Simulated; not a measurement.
BeNi3 (Pm-3m); free moments from the typed start.

```
CELL_PARAMETERS angstrom
3.41894 0.00000 0.00000
0.00000 3.41894 0.00000
0.00000 0.00000 3.41894
ATOMIC_POSITIONS crystal
Be 0.00000 0.00000 0.00000
Ni 0.00000 0.50000 0.50000
Ni 0.50000 0.00000 0.50000
Ni 0.50000 0.50000 0.00000
```

The geometry is a structure from the Materials Project, held fixed and not relaxed.

Functional, mesh and filling: PBE, 7×7×7 k mesh, Fermi–Dirac smearing of 0.05 eV. PAW means the program on its default frozen-core files. Site moments are integrated in spheres about the atoms. Start moments (μB): Ni2 1.5, Ni3 1.5, Ni4 1.5.

Iteration by iteration:

| iteration | Harris–Foulkes energy less the last (meV) | density residual (eV) | M (μB) | ∫|m| (μB) |
| --- | --- | --- | --- | --- |
| 1 | 515.937 | 2.6e-01 | 1.8376 | 2.0624 |
| 2 | 278.080 | 1.3e-01 | 1.7323 | 1.9541 |
| 3 | 165.345 | 3.1e-02 | 1.6814 | 1.8823 |
| 4 | 106.595 | 3.5e-03 | 1.6446 | 1.8267 |
| 5 | 59.747 | 3.5e-04 | 1.6025 | 1.7738 |
| 6 | 35.908 | 6.7e-04 | 1.5634 | 1.7251 |
| 7 | 22.418 | 8.3e-05 | 1.5296 | 1.6809 |
| 8 | 14.162 | 2.4e-05 | 1.5038 | 1.6462 |
| 9 | 9.093 | 1.4e-04 | 1.4811 | 1.6154 |
| 10 | 0.374 | 1.1e-03 | 1.3973 | 1.5013 |
| 11 | 0.167 | 1.2e-04 | 1.3676 | 1.4646 |
| 12 | 0.054 | 1.1e-05 | 1.3612 | 1.4511 |
| 13 | -0.002 | 1.5e-05 | 1.3566 | 1.4401 |
| 14 | 0.000 | 1.9e-06 | 1.3564 | 1.4396 |
| 15 | 0.000 | 1.2e-07 | 1.3565 | 1.4397 |
| 16 | 0.000 | 6.8e-10 | 1.3565 | 1.4397 |

Site moments (μB): Be1 -0.02, Ni2 0.47, Ni3 0.47, Ni4 0.47. Cell moment 1.36 μB.

The runs typed with the search for lower states off end where their start leads. These are results for the start and cell typed. The real compound can order otherwise, in a larger cell, or not at all, since semilocal functionals at zero temperature often overstate magnetism.

Timing: the run behind this (4 atoms in its input) took 5.9 s of wall time on 2 threads of Intel Xeon at 2.5 GHz (Skylake/Cascade Lake), with a peak memory of 0.35 GiB. Command: `dft run input.yaml --threads 2 --pin off --max-ram 6144MiB --backend cpu --events-out ev --progress --plain --runs-dir out`. The host was shared, so the time is rough. The program was a development build.
